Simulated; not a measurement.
Calculated gradients around a point defect for WS2 with phosphorus replacing S

Defect: phosphorus replacing S, cell charge -1, 36 atoms; a supercell of WS2 (space group P6_3/mmc) built from an entry of the Crystallography Open Database (COD) (the entry's cell lengths or inner coordinates differ somewhat from later room-temperature determinations), with all atoms left at the host's positions.

```xyz
36
Lattice="6.3600 0.0000 0.0000 -4.7700 8.2619 0.0000 0.0000 0.0000 12.5000" Properties=species:S:1:pos:R:3 pbc="T T T"
W     0.0000    1.8360    3.1250
W    -1.5900    4.5899    3.1250
W    -3.1800    7.3439    3.1250
W     3.1800    1.8360    3.1250
W     1.5900    4.5899    3.1250
W     0.0000    7.3439    3.1250
W     1.5900    0.9180    9.3750
W     0.0000    3.6719    9.3750
W    -1.5900    6.4259    9.3750
W     4.7700    0.9180    9.3750
W     3.1800    3.6719    9.3750
W     1.5900    6.4259    9.3750
P     0.0000    1.8360    7.8125
S    -1.5900    4.5899    7.8125
S    -3.1800    7.3439    7.8125
S     3.1800    1.8360    7.8125
S     1.5900    4.5899    7.8125
S     0.0000    7.3439    7.8125
S     1.5900    0.9180    1.5625
S     0.0000    3.6719    1.5625
S    -1.5900    6.4259    1.5625
S     4.7700    0.9180    1.5625
S     3.1800    3.6719    1.5625
S     1.5900    6.4259    1.5625
S     0.0000    1.8360   10.9375
S    -1.5900    4.5899   10.9375
S    -3.1800    7.3439   10.9375
S     3.1800    1.8360   10.9375
S     1.5900    4.5899   10.9375
S     0.0000    7.3439   10.9375
S     1.5900    0.9180    4.6875
S     0.0000    3.6719    4.6875
S    -1.5900    6.4259    4.6875
S     4.7700    0.9180    4.6875
S     3.1800    3.6719    4.6875
S     1.5900    6.4259    4.6875
```

Sites (sets of like atoms) are named by element and the number of their first atom in this list.

The defect sits at fractional position (0.1667, 0.2222, 0.6250).

The numbers come from a DFT calculation (PBE, plane waves and PAW, scalar-relativistic, 420 eV cutoff, Γ-centred 4×3×2 k-points, Fermi–Dirac smearing 0.01 eV, cell charge -1).

C_Q = eQV_zz/h, which is 24.18 MHz for Q = 1 b and V_zz = 10²¹ V/m²; η = (V_xx − V_yy)/V_zz.

Moments used: Q(33S) = -69.40 mb. A dash for C_Q marks nuclei without such a moment.

The last gradient column comes from a run on the pure host: its own cell of 6 atoms at the same lattice, PBE, 12×12×3 k-points, atoms as given. Small differences can come from the two k-meshes.

**Question.** List the sites by distance from the defect with their parameters.

**Answer.** The run is not spin-polarised.

| site | atoms alike | distance (Å) | V_zz (10²¹ V/m²) | η | C_Q (MHz) | V_zz (η) in the pure host |
| --- | --- | --- | --- | --- | --- | --- |
| P | 1 | 0.00 | -5.78 | 0.01 | – | S -4.71 (0.00) |
| W8 | 1 | 2.41 | -21.5 | 0.01 | – | -17.91 (0.00) |
| W7 | 2 | 2.41 | -21.8 | 0.07 | – | -17.91 (0.00) |
| S25 | 1 | 3.12 | -4.71 | 0.01 | 7.90 | -4.71 (0.00) |
| S15 | 1 | 3.18 | -4.52 | 0.13 | 7.58 | -4.71 (0.00) |
| S18 | 1 | 3.18 | -4.47 | 0.15 | 7.51 | -4.71 (0.00) |
| S17 | 1 | 3.18 | -4.55 | 0.13 | 7.64 | -4.71 (0.00) |
| S14 | 1 | 3.18 | -4.58 | 0.11 | 7.68 | -4.71 (0.00) |
| S16 | 1 | 3.18 | -4.59 | 0.09 | 7.70 | -4.71 (0.00) |
| W4 | 1 | 5.66 | -18.12 | 0.01 | – | -17.91 (0.00) |
| S21 | 1 | 7.92 | -4.80 | 0.00 | 8.06 | -4.71 (0.00) |

The nearest sites are listed, then the nearest (where missing) and the farthest of each element: 11 of 31 sites, with |V_zz| up to 18.45 on the others.

Against the pure host, among the host's own atoms, the gradient tensor moves most on W7 at 2.41 Å, by 10.41 along its most changed direction (V_zz from -17.91 to -21.8); on S21, the farthest listed (7.92 Å), it moves by 0.09.

The impurity has 3 W at 2.41 Å.

The defect repeats with the cell of 36 atoms, so it feels its images. S16, W4 and S21 lie about as near to a second image as to the first, so V_zz and η there (zeros too) aren't those beside a lone defect. The shape of the repeated cell lowers the symmetry of the defect's site from 3m to 1, so η and the spread among like neighbours partly reflect the cell. A uniform background compensates the cell's charge. Without spin–orbit coupling the gradients at and beside W can be off by some per cent, at some sites by more. The neighbours have not yet relaxed around the defect (largest force 1.1 eV/Å), and relaxing can change the values around it severalfold.

Of two timed runs behind this (inputs of 6 to 36 atoms), the shorter took 55 s of wall time and the longer 1.7 min, on 1 to 4 threads of Arm Neoverse N1 or Arm Neoverse V1. Launch command of the longer: `dft run input.yaml --threads 4 --pin off --max-ram 8192MiB --backend cpu --events-out ev --progress --plain --runs-dir out`. The machines were shared, and the program was a development build.
